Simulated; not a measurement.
Th₃P₄: gradients before and after relaxing the atoms

Start: a COD entry, atoms as given.

```cif
data_Th3P4
_symmetry_space_group_name_H-M 'I-43d'
_symmetry_Int_Tables_number 220
_cell_length_a 8.6170
_cell_length_b 8.6170
_cell_length_c 8.6170
_cell_angle_alpha 90.000
_cell_angle_beta 90.000
_cell_angle_gamma 90.000
loop_
_atom_site_label
_atom_site_type_symbol
_atom_site_symmetry_multiplicity
_atom_site_Wyckoff_symbol
_atom_site_fract_x
_atom_site_fract_y
_atom_site_fract_z
Th Th 12 a 0.3750 0.0000 0.2500
P P 16 c 0.0830 0.0830 0.0830
```

One atom of each set is listed; the run and its k-mesh use a cell of 14 atoms with edges of 7.46, 7.46, 7.46 Å.

Computed with an electronic-structure code: DFT, PBE, plane waves and PAW, scalar-relativistic, 420 eV cutoff, Γ-centred 5×5×5 k-points, Fermi–Dirac smearing 0.02 eV.

The largest force at the start is 0.32 eV/Å. Relaxing the ions at fixed cell moves them by 0.058 Å at most (atom 8, P) and 0.043 Å rms.

```tsv
site	moved (Å)	first shell before	first shell after	V_zz before (10²¹ V/m²)	η before
Th	0.000	8 P at 2.98–2.99 Å	8 P at 2.94–3.02 Å	-5.04	0.00
P	0.058	6 Th at 2.98–2.99 Å	6 Th at 2.94–3.02 Å	-0.72	0.00
```

Question: What are V_zz and η after the relaxation?

Answer: 

```json
{"site": "Th", "V_zz after": "1.25", "η after": "0.00", "change of V_zz": "+6.29"}
{"site": "P", "V_zz after": "-0.58", "η after": "0.00", "change of V_zz": "+0.14"}
```

The largest change of V_zz is on Th, from -5.04 to 1.25. In per cent, |V_zz| changes by -20 on P (all sites that start above 0.5, bar those whose gradient vanishes or changes sign or whose main axis turns by over 40°). V_zz changes sign on Th (same axis).

Spin–orbit coupling is left out, which shifts gradients on Th by tens of per cent.
Before: With a gap of 0.2 eV on this mesh, small gradients can still move by 0.1 × 10²¹ V/m² or more as the k-mesh gets denser.
After: With a gap of 0.3 eV on this mesh, small gradients can still move by 0.1 × 10²¹ V/m² or more as the k-mesh gets denser.

Timing: of two timed runs behind this (inputs of 14 atoms), the shorter took 49 s of wall time and the longer 1.9 min, on one thread of Arm Neoverse V1. Launch command: `dft run input.yaml --threads 1 --pin off --max-ram 3072MiB --backend cpu --events-out ev --progress --plain --runs-dir out`. The hosts were shared, so the times are rough. The program was a development build.
